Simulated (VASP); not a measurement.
# CsCl in VASP: how settings move the PBE single point

Aim: see what changed inputs do to the PBE single point of CsCl built on the database structure prototype, under -5.5 % strain along y alone.

Program: VASP 6.6.1. PAW datasets, plane waves. Calculated at 0 K for a non-magnetic cell.

## Step 1: The structure to begin with

The cell comes from an earlier relaxation with r2SCAN in another program, then strained, with the atoms relaxed again.

The symmetry is P4/mmm (No. 123, tetragonal); a = 4.137 Å, c = 3.911 Å in the conventional setting, 33.46 Å³ an atom. Around Cs lie 8 Cl at 3.52 Å and 2 Cs at 3.91 Å; around Cl lie 8 Cs at 3.52 Å and 2 Cl at 3.91 Å.

Structure file:

```cif
data_structure
_symmetry_space_group_name_H-M 'P 1'
_symmetry_Int_Tables_number 1
_cell_length_a 4.1368
_cell_length_b 3.9110
_cell_length_c 4.1368
_cell_angle_alpha 90.000
_cell_angle_beta 90.000
_cell_angle_gamma 90.000
_cell_volume 66.93
loop_
_atom_site_label
_atom_site_type_symbol
_atom_site_fract_x
_atom_site_fract_y
_atom_site_fract_z
_atom_site_occupancy
Cs1 Cs 0.00000 0.00000 0.00000 1
Cl1 Cl 0.50000 0.50000 0.50000 1
```

## Step 2: Reference

Contents of INCAR:

```
ENCUT = 520.000000
SIGMA = 0.020000
EDIFF = 1.00e-07
GGA = PE
PREC = Accurate
IBRION = -1
ISIF = 2
ISMEAR = -1
NBANDS = 15
NELM = 120
NSW = 0
LASPH = .TRUE.
LCHARG = .FALSE.
LWAVE = .FALSE.
LREAL = .FALSE.
```

Contents of KPOINTS:

```
KPOINTS created by Atomic Simulation Environment
0
Gamma
6 6 6
0 0 0
```

Contents of POSCAR:

```
Cs Cl
 1.0000000000000000
     4.1368323993000002    0.0000000000000000    0.0000000000000000
     0.0000000000000000    3.9109613503000000    0.0000000000000000
     0.0000000000000000    0.0000000000000000    4.1368323993000002
 Cs  Cl
   1   1
Cartesian
  0.0000000000000000  0.0000000000000000  0.0000000000000000
  2.0684161996500001  1.9554806751500005  2.0684161996500001
```

A file KPOINTS_OPT adds named points for the levels; it doesn't enter the self-consistent loop.

Potentials: the recommended PBE PAW datasets, 16 valence electrons.

Run with:

```sh
mpirun -np 1 vasp_std
```

## Step 3: Variant 1

Edit INCAR of step 2 so:

```diff
@@ -9,5 +9,3 @@
 NBANDS = 15
-NELM = 120
 NSW = 0
-LASPH = .TRUE.
 LCHARG = .FALSE.
@@ -15 +13,3 @@
 LREAL = .FALSE.
+LASPH = .FALSE.
+NELM = 81
```

KPOINTS is that of step 2.

POSCAR is that of step 2.

## Step 4: Variant 2

Edit INCAR of step 2 so:

```diff
@@ -9,3 +9,2 @@
 NBANDS = 15
-NELM = 120
 NSW = 0
@@ -15 +14,3 @@
 LREAL = .FALSE.
+AMIX = 0.05
+NELM = 88
```

KPOINTS is that of step 2.

POSCAR is that of step 2.

## Step 5: Variant 3

Contents of INCAR:

```
ENCUT = 520.000000
EDIFF = 1.00e-07
GGA = PE
PREC = Accurate
IBRION = -1
ISIF = 2
NBANDS = 15
NSW = 0
LASPH = .TRUE.
LCHARG = .FALSE.
LWAVE = .FALSE.
LREAL = .FALSE.
ISMEAR = -4
SIGMA = 0.005
NELM = 100
```

KPOINTS is that of step 2.

POSCAR is that of step 2.

## Step 6: Variant 4

Edit INCAR of step 2 so:

```diff
@@ -9,3 +9,2 @@
 NBANDS = 15
-NELM = 120
 NSW = 0
@@ -15 +14,2 @@
 LREAL = .FALSE.
+NELM = 72
```

KPOINTS is that of step 2.

Contents of POSCAR:

```
Cs Cl
 1.0000000000000000
     4.1368323993000002    0.0000000000000000    0.0000000000000000
     0.0000000000000000    3.9109613503000000    0.0000000000000000
     0.0000000000000000    0.0000000000000000    4.1368323993000002
 Cs  Cl
   1   1
Cartesian
  0.0000000000000000  0.0000000000000000  0.0000000000000000
 -0.1043309131103460  0.3334876743400810 -0.6065423663853661
```

What does the calculation give? Wanted: for each run, changed; ending; energy change; pressure; electronic steps; usable.

As calculated:

| run | changed | ending | energy change (meV/atom) | pressure (GPa) | gap on the mesh (eV; negative: overlap) | electronic steps | time | usable |
| --- | --- | --- | --- | --- | --- | --- | --- | --- |
| ref. | – | converged | 0 | 2.0 | 5.14 | 13 | 27 s | yes |
| 1 | LASPH = .FALSE., NELM = 81 | converged | 0.0 | 2.0 | 5.14 | 13 | 24 s | yes |
| 2 | AMIX = 0.05, NELM = 88 | converged | 0.0 | 2.0 | 5.14 | 17 | 32 s | yes |
| 3 | ISMEAR = -4, SIGMA = 0.005, NELM = 100 | converged | 0.0 | 2.0 | 5.14 | 13 | 31 s | yes |
| 4 | another POSCAR | converged | 272931.2 | 952.1 | -0.29 | 17 | 82 s | no |

What this shows: Of 4 altered inputs, 1 ended normally on a faulty or unsound input, 3 gave usable results.

Timing: 5 timed runs behind this (inputs of 2 atoms) took 24 to 82 s of wall time each (median 31 s), on one MPI rank of Intel Xeon Platinum 8488C. Of these: PBE single point, 27 s. The hosts were shared with other jobs.
